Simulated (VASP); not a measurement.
# Mn2Sn (P6_3/mmc) in VASP: single point with PBE

Aim: the single point of Mn2Sn with PBE.

Everything below comes from runs of VASP 6.6.1. Logs are shortened: lines on timing, memory, paths and dates and some standing lists are left out, and cuts for length are marked.

### Step 1. Starting point

It takes space group P6_3/mmc (No. 194, hexagonal). Conventional cell: a = 4.380 Å, b = 4.380 Å, c = 5.500 Å, α = 90.00°, β = 90.00°, γ = 120.00°. Mn (site symmetry -3m) has 8 Mn at 2.75 to 2.88 Å and 6 Sn at 2.88 Å as nearest neighbours. Mn (site symmetry -6m2) has 5 Sn at 2.53 to 2.75 Å and 6 Mn at 2.88 Å as nearest neighbours. Around Sn (site symmetry -6m2) lie 11 Mn at 2.53 to 2.88 Å.

### Step 2. Single point, PBE, collinear spin, typed start

Input file INCAR:

```
SYSTEM = Mn2Sn
PREC = Accurate ; ENCUT = 520
EDIFF = 1E-6 ; ISMEAR = 0
SIGMA = 0.1 ; LREAL = .False.
LASPH = .True. ; NELM = 150
ALGO = Fast ; ISIF = 2
LWAVE = .False. ; LCHARG = .False.
ISPIN = 2 ; MAGMOM = 4 4 4 4 0 0
LORBIT = 11 ; LMAXMIX = 4
GGA = PE ; NBANDS = 53
```

Input file KPOINTS:

```
Automatic mesh
0
Gamma
  6 6 4
  0 0 0
```

Input file POSCAR:

```
Mn2Sn
1.0
    4.3799994507      0.0000000000      0.0000000000
   -2.1899997253      3.7931907929      0.0000000000
    0.0000000000      0.0000000000      5.5000000000
Mn Sn
4 2
Direct
    0.0000000000      0.0000000000      0.0000000000
    0.0000000000      0.0000000000      0.5000000000
    0.3333333333      0.6666666667      0.7500000000
    0.6666666667      0.3333333333      0.2500000000
    0.3333333333      0.6666666667      0.2500000000
    0.6666666667      0.3333333333      0.7500000000
```

Potentials or basis: VASP PAW PBE potentials, release 64 (Mn_pv, Sn_d).

Run with:

```sh
$ cat potpaw_PBE.64/Mn_pv/POTCAR potpaw_PBE.64/Sn_d/POTCAR > POTCAR
$ mpirun -np 1 vasp_std > vasp.out
```

OUTCAR:

```text
SYSTEM = Mn2Sn
   PREC = Accurate
   ENCUT = 520
   EDIFF = 1E-6
   ISMEAR = 0
   LREAL = .False.
   LASPH = .True.
   NELM = 150
   ISIF = 2
   ISPIN = 2
   LORBIT = 11
   GGA = PE

 ion  position               nearest neighbor table
   1  0.000  0.000  0.000-   2 2.75   2 2.75   4 2.88   5 2.88   6 2.88   3 2.88   4 2.88   6 2.88
                             3 2.88   5 2.88   4 2.88   6 2.88   3 2.88   5 2.88
   2  0.000  0.000  0.500-   1 2.75   1 2.75   4 2.88   5 2.88   6 2.88   3 2.88   4 2.88   6 2.88
                             3 2.88   5 2.88   4 2.88   6 2.88   3 2.88   5 2.88
   3  0.333  0.667  0.750-   6 2.53   6 2.53   6 2.53   5 2.75   5 2.75   1 2.88   2 2.88   2 2.88
                             1 2.88   2 2.88   1 2.88
   4  0.667  0.333  0.250-   5 2.53   5 2.53   5 2.53   6 2.75   6 2.75   1 2.88   2 2.88   1 2.88
                             2 2.88   1 2.88   2 2.88
   5  0.333  0.667  0.250-   4 2.53   4 2.53   4 2.53   3 2.75   3 2.75   1 2.88   2 2.88   2 2.88
                             1 2.88   2 2.88   1 2.88   6 3.74   6 3.74   6 3.74   6 3.74   6 3.74
   6  0.667  0.333  0.750-   3 2.53   3 2.53   3 2.53   4 2.75   4 2.75   1 2.88   2 2.88   1 2.88
                             2 2.88   1 2.88   2 2.88   5 3.74   5 3.74   5 3.74   5 3.74   5 3.74

  LATTYP: Found a hexagonal cell.
 ALAT       =     4.3799994507
 C/A-ratio  =     1.2557079200

  Lattice vectors:

 A1 = (   4.3799994507,   0.0000000000,   0.0000000000)
 A2 = (  -2.1899997253,   3.7931907929,   0.0000000000)
 A3 = (   0.0000000000,   0.0000000000,   5.5000000000)

Analysis of symmetry for initial positions (statically):
=====================================================================
 Subroutine PRICEL returns:
 Original cell was already a primitive cell.

 Routine SETGRP: Setting up the symmetry group for a
 hexagonal supercell.

 Subroutine GETGRP returns: Found 24 space group operations
 (whereof 12 operations were pure point group operations)
 out of a pool of 24 trial point group operations.

The static configuration has the point symmetry D_3d.
 The point group associated with its full space group is D_6h.

Analysis of symmetry for dynamics (positions and initial velocities):
=====================================================================
 Subroutine PRICEL returns:
 Original cell was already a primitive cell.

 Routine SETGRP: Setting up the symmetry group for a
 hexagonal supercell.

 Subroutine GETGRP returns: Found 24 space group operations
 (whereof 12 operations were pure point group operations)
 out of a pool of 24 trial point group operations.

The dynamic configuration has the point symmetry D_3d.
 The point group associated with its full space group is D_6h.

Analysis of structural, dynamic, and magnetic symmetry:
=====================================================================
 Subroutine PRICEL returns:
 Original cell was already a primitive cell.

 Routine SETGRP: Setting up the symmetry group for a
 hexagonal supercell.

 Subroutine GETGRP returns: Found 24 space group operations
 (whereof 12 operations were pure point group operations)
 out of a pool of 24 trial point group operations.

The overall configuration has the point symmetry D_3d.
 The point group associated with its full space group is D_6h.

 Subroutine INISYM returns: Found 24 space group operations
 (whereof 12 operations are pure point group operations),
 and found     1 'primitive' translations

----------------------------------------------------------------------------------------

                                     Primitive cell

  volume of cell :      91.3780

  direct lattice vectors                    reciprocal lattice vectors
     4.379999451  0.000000000  0.000000000     0.228310531  0.131815146  0.000000000
    -2.189999725  3.793190793  0.000000000     0.000000000  0.263630293  0.000000000
     0.000000000  0.000000000  5.500000000     0.000000000  0.000000000  0.181818182

  length of vectors
     4.379999451  4.379999451  5.500000000     0.263630293  0.263630293  0.181818182

  position of ions in fractional coordinates (direct lattice)
     0.000000000  0.000000000  0.000000000
     0.000000000  0.000000000  0.500000000
     0.333333333  0.666666667  0.750000000
     0.666666667  0.333333333  0.250000000
     0.333333333  0.666666667  0.250000000
     0.666666667  0.333333333  0.750000000
[... 61 lines left out ...]
   total plane-waves  NPLWV =  54432
   dimension x,y,z NGX =    36 NGY =   36 NGZ =   42
   dimension x,y,z NGXF=    72 NGYF=   72 NGZF=   84
   ions per type =               4   2
   NGX,Y,Z   is equivalent  to a cutoff of  13.66, 13.66, 12.70 a.u.
   NGXF,Y,Z  is equivalent  to a cutoff of  27.33, 27.33, 25.39 a.u.
 SYSTEM =  Mn2Sn
   PREC   = accura    normal or accurate (medium, high low for compatibility)
   ISTART =      0    job   : 0-new  1-cont  2-samecut
   ICHARG =      2    charge: 1-file 2-atom 10-const
   ISPIN  =      2    spin polarized calculation?
   LNONCOLLINEAR =      F non collinear calculations
   LSORBIT =      F    spin-orbit coupling
   LASPH  =      T    aspherical Exc in radial PAW
   ENCUT  =  520.0 eV  38.22 Ry    6.18 a.u.   8.14  8.14 10.23*2*pi/ulx,y,z
   NELM   =    150;   NELMIN=  2; NELMDL= -5     # of ELM steps
   EDIFF  = 0.1E-05   stopping-criterion for ELM
   LREAL  =      F    real-space projection
   EDIFFG = 0.1E-04   stopping-criterion for IOM
   NSW    =      0    number of steps for IOM
   IBRION =     -1    ionic relax: 0-MD 1-quasi-New 2-CG
   NFREE  =      0    steps in history (QN), initial steepest desc. (CG)
   ISIF   =      2    stress and relaxation
   ISYM   =      2    0-nonsym 1-usesym 2-fastsym
   POTIM  = 0.5000    time-step for ionic-motion
   TEBEG  =    0.0;   TEEND  =   0.0 temperature during run
   PSTRESS=    0.0 pullay stress
   NELECT =      80.0000    total number of electrons
   NUPDOWN=      -1.0000    fix difference up-down
   EMIN   =  10.00;   EMAX   =-10.00  energy-range for DOS
   EFERMI =   0.00;   METHOD = LEGACY
   ISMEAR =     0;   SIGMA  =   0.10  broadening in eV -4-tet -1-fermi 0-gaus
   EFERMI_NEDOS =   21; number of points for ismear=-14 and -15
   IALGO  =     68    algorithm
   IMIX   =      4    mixing-type and parameters
     AMIX     =   0.40;   BMIX     =  1.00
     AMIX_MAG =   1.60;   BMIX_MAG =  1.00
  volume/ion in A,a.u.               =      15.23       102.77
  Fermi-wavevector in a.u.,A,eV,Ry     =   1.566118  2.959533 33.371337  2.452724
  Thomas-Fermi vector in A             =   2.668493
   LORBIT       =     11    0 simple, 1 ext, 2 COOP (PROOUT), +10 PAW based schemes
   GGA     = PE    functional components
   LHFCALC =     F    Hartree Fock is set to
   AEXX    =    0.0000 exact exchange contribution
   IVDW    =     0    specifies the selected vdW correction
   LEPSILON=     F    determine dielectric tensor
   LRPA    =     F    only Hartree local field effects (RPA)
 spin polarized calculation
 RMM-DIIS sequential band-by-band and
 Gauss-broadening in eV      SIGMA  =   0.10
  energy-cutoff  :      520.00
  volume of cell :       91.38
 maximum number of plane-waves:      2486
 NGX is ok and might be reduce to    36
   NGX = 17   NGY = 17   NGZ = 21

 number of electron      80.0000014 magnetization      11.9500866

 Free energy of the ion-electron system (eV)
  ---------------------------------------------------
  ext. energy  EPLUGINS =         0.00000000
  ---------------------------------------------------
  free energy    TOTEN  =       -42.49440444 eV

  energy without entropy =      -42.48002973  energy(sigma->0) =      -42.48721709

 E-fermi :  10.2610     XC(G=0): -12.4297

 val. band max:       10.2346976488   @ k =   0.1667   0.1667   0.2500
 cond. band min:      10.2680539992   @ k =   0.3333   0.3333   0.2500
 fundamental gap:      0.0333563504
 Fermi energy:        10.2609699229

 spin component 1

 k-point     1 :       0.0000    0.0000    0.0000
  band No.  band energies     occupation
      1     -39.0948      1.00000
      2     -39.0906      1.00000
      3     -39.0238      1.00000
      4     -38.9873      1.00000
      5     -38.9873      1.00000
      6     -38.9593      1.00000
[... 1144 lines left out ...]
     51      16.1882      0.00000
     52      16.1887      0.00000
 Fermi energy:        10.2609699229

 spin component 2

 k-point     1 :       0.0000    0.0000    0.0000
  band No.  band energies     occupation
      1     -35.9517      1.00000
      2     -35.9517      1.00000
      3     -35.9448      1.00000
      4     -35.9448      1.00000
      5     -35.9319      1.00000
      6     -35.9256      1.00000
[... 1144 lines left out ...]
     51      16.8446      0.00000
     52      16.8447      0.00000
 [bands above 52 left out]

------------------------ aborting loop because EDIFF is reached ----------------------------------------

  FORCE on cell =-STRESS in cart. coord.  units (eV):
  Direction    XX          YY          ZZ          XY          YZ          ZX
  --------------------------------------------------------------------------------------
  -------------------------------------------------------------------------------------
  Total        5.6442650      5.6442650      1.2408132      0.0000000      0.0000000      0.0000000
  in kB       98.9638420     98.9638420     21.7558249      0.0000000      0.0000000      0.0000000
  external PRESSURE =      73.2278363 kB  Pullay stress =       0.0000000 kB

 VOLUME and BASIS-vectors are now :
 -----------------------------------------------------------------------------
  energy-cutoff  :      520.00
  volume of cell :       91.38
      direct lattice vectors                 reciprocal lattice vectors
     4.379999451  0.000000000  0.000000000     0.228310531  0.131815146  0.000000000
    -2.189999725  3.793190793  0.000000000     0.000000000  0.263630293  0.000000000
     0.000000000  0.000000000  5.500000000     0.000000000  0.000000000  0.181818182

 POSITION                                       TOTAL-FORCE (eV/Angst)
 -----------------------------------------------------------------------------------
      0.00000      0.00000      0.00000        -0.000000      0.000000      0.000000
      0.00000      0.00000      2.75000        -0.000000      0.000000      0.000000
     -0.00000      2.52879      4.12500        -0.000000     -0.000000      0.000000
      2.19000      1.26440      1.37500        -0.000000      0.000000      0.000000
     -0.00000      2.52879      1.37500        -0.000000      0.000000      0.000000
      2.19000      1.26440      4.12500         0.000000     -0.000000      0.000000
 -----------------------------------------------------------------------------------
    total drift:                               -0.000000      0.000000     -0.000000

  FREE ENERGIE OF THE ION-ELECTRON SYSTEM (eV)
  ---------------------------------------------------
  free  energy   TOTEN  =       -42.4944044398 eV

  energy  without entropy=      -42.4800297304  energy(sigma->0) =      -42.48721709

 total charge

# of ion       s       p       d       tot
------------------------------------------
    1        0.269   6.226   5.095  11.590
    2        0.269   6.226   5.095  11.590
    3        0.304   6.265   5.193  11.762
    4        0.304   6.265   5.193  11.762
    5        1.108   1.410  10.074  12.592
    6        1.108   1.410  10.074  12.592
--------------------------------------------------
tot          3.363  27.802  40.723  71.889

 magnetization (x)

# of ion       s       p       d       tot
------------------------------------------
    1        0.007   0.019   3.051   3.077
    2        0.007   0.019   3.051   3.077
    3        0.021   0.016   2.828   2.865
    4        0.021   0.016   2.828   2.865
    5       -0.029  -0.131   0.020  -0.141
    6       -0.029  -0.131   0.020  -0.141
--------------------------------------------------
tot         -0.003  -0.192  11.798  11.603
```

It took 4.1 min on 1 thread of Intel Xeon Platinum 8488C (Sapphire Rapids), shared host; peak memory 0.34 GiB.

What came out:

```
Free energy                                           : -42.4944 eV
Pressure                                              : 7.3 GPa
Band gap on the k mesh                                : none (metal or under the smearing width)
Net moment                                            : 11.95 μB per cell
Site moments                                          : Mn +3.08, +2.87; Sn -0.14 μB
Valence electrons inside the program's atomic spheres : Mn 11.59, 11.76; Sn 12.59
```
